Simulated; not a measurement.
# Cr: the effect of fixed moment

Cr:

```
CELL_PARAMETERS angstrom
2.71400 0.00000 0.00000
-1.35700 2.35039 0.00000
0.00000 0.00000 4.41000
ATOMIC_POSITIONS crystal
Cr 0.66667 0.33333 0.75000
Cr 0.33333 0.66667 0.25000
```

This isn't the form of Cr at room conditions, which is bcc.

Alike in all runs:

* Program: an electronic-structure code
* Task: single point
* Functional: PBEsol
* Potentials or basis: built-in PAW
* Cutoff: 420 eV (not typed: the program's choice for these potentials)
* k mesh: 9 × 9 × 5
* Occupations: fermi-dirac, width 0.05 eV

| fixed moment | spin | starting moments | energy over the lowest run (meV/atom) | pressure (GPa) |
| --- | --- | --- | --- | --- |
| 0 | collinear spin, program default start | - | 6.9 | -34.1 |
| 1.5 | collinear spin, ferromagnetic start | [0.75, 0.75] μB | 0.0 | -32.4 |
| 3 | collinear spin, ferromagnetic start | [1.5, 1.5] μB | ? | ? |
| 4.5 | collinear spin, ferromagnetic start | [2.25, 2.25] μB | 186.3 | -15.6 |
| 6 | collinear spin, ferromagnetic start | [3.0, 3.0] μB | 572.9 | 0.8 |
| 7.5 | collinear spin, ferromagnetic start | [3.75, 3.75] μB | 1091.6 | 21.1 |
| 9 | collinear spin, ferromagnetic start | [4.5, 4.5] μB | 1836.1 | 45.4 |
| 12 | collinear spin, ferromagnetic start | [6.0, 6.0] μB | 5573.2 | 100.9 |

What does the run with fixed moment 3 give?

Energy over the lowest run 29.9 meV/atom; pressure -26.7 GPa.

Worked out: A parabola through the other rows of the energy over the lowest run, of slope 33.5 meV/atom per unit of fixed moment there, gives -264.3 meV/atom, against the run's 29.9. A parabola through the other rows of the pressure, of slope 6.02 GPa per unit of fixed moment there, gives -25.0 GPa, against the run's -26.7.

Caveats: the total moment is fixed, so each spin has its own Fermi level; the PAW data sets come from PBE, with cores solved anew for the run's functional, which leaves a small shift of forces and pressure; the thresholds are loose for stress; the pressure on the cell as given is tens of GPa (some runs).

Cost: 8 timed runs behind this (PBEsol single point; inputs of 2 atoms) needed 0.84 to 2.1 s of wall time each (median 1.6 s), on 2 threads of Arm Neoverse V1. Launch command: `dft run input.yaml --threads 2 --pin off --max-ram 5632MiB --backend cpu --events-out ev --progress --plain --runs-dir out`. The hosts were shared with other jobs. The program was a development build.
